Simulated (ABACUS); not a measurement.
The system is BaLiF3.

```
Ba F Li
1.0
     3.98858    0.00000    0.00000
     0.00000    3.98858    0.00000
     0.00000    0.00000    3.98858
Ba F Li
1 3 1
Direct
  0.00000 0.00000 0.00000
  0.50000 0.00000 0.50000
  0.50000 0.50000 0.00000
  0.00000 0.50000 0.50000
  0.50000 0.50000 0.50000
```

The cell comes from a database or a generator and needn't be the stable form of this composition.

- Program: ABACUS 3.10.1
- Task: single point
- Functional: PBE
- Potentials or basis: PseudoDojo NC SR 0.4.1 PBE standard
- Cutoff: 1143 eV
- Density cutoff: 4572 eV
- Basis: plane waves
- k mesh: 7 × 7 × 7
- Occupations: fermi-dirac, width 0.05 eV
- Spin: no spin polarisation

On this cell: pressure 2.8 GPa; largest force zero by symmetry; band gap on the k mesh 6.72 eV, direct.

The same run follows on a disturbed copy (atoms moved at random, drawn with an rms of 0.05 Å):

```
Ba F Li
1.0
     3.98858    0.00000    0.00000
     0.00000    3.98858    0.00000
     0.00000    0.00000    3.98858
Ba F Li
1 3 1
Direct
  0.00696 0.98978 0.99811
  0.49863 0.99930 0.48668
  0.49865 0.50242 0.00967
  0.00057 0.48893 0.50152
  0.49191 0.49552 0.48931
```

Task: What does the disturbed cell give?

Result: The energy moves by +4.4 meV/atom; pressure 3.0 GPa; largest force 0.357 eV/Å; band gap on the k mesh 6.71 eV, direct.

Forces on the atoms (eV/Å):
```
Ba  -0.131  0.081 -0.034
F    0.019 -0.093  0.193
F    0.020 -0.053 -0.352
F   -0.044  0.079  0.047
Li   0.136 -0.014  0.147
```

Stress tensor (GPa, compression positive):
```
 2.90 -0.07  0.04
-0.07  2.92  0.02
 0.04  0.02  3.09
```

Caveats: this release of the barium file is off; spin-orbit coupling is left out, which moves the levels of the heavy elements; an odd mesh through Γ misses points on the zone boundary, where band edges often lie.

Of two timed runs behind this (PBE single point; inputs of 5 atoms), the shorter took 7.5 s of wall time and the longer 77 s, on 4 MPI ranks of Intel Xeon Platinum 8488C (Sapphire Rapids). Launch command: `OMP_NUM_THREADS=1 mpirun -np 4 abacus > log`. The hosts were shared, so the times are rough.
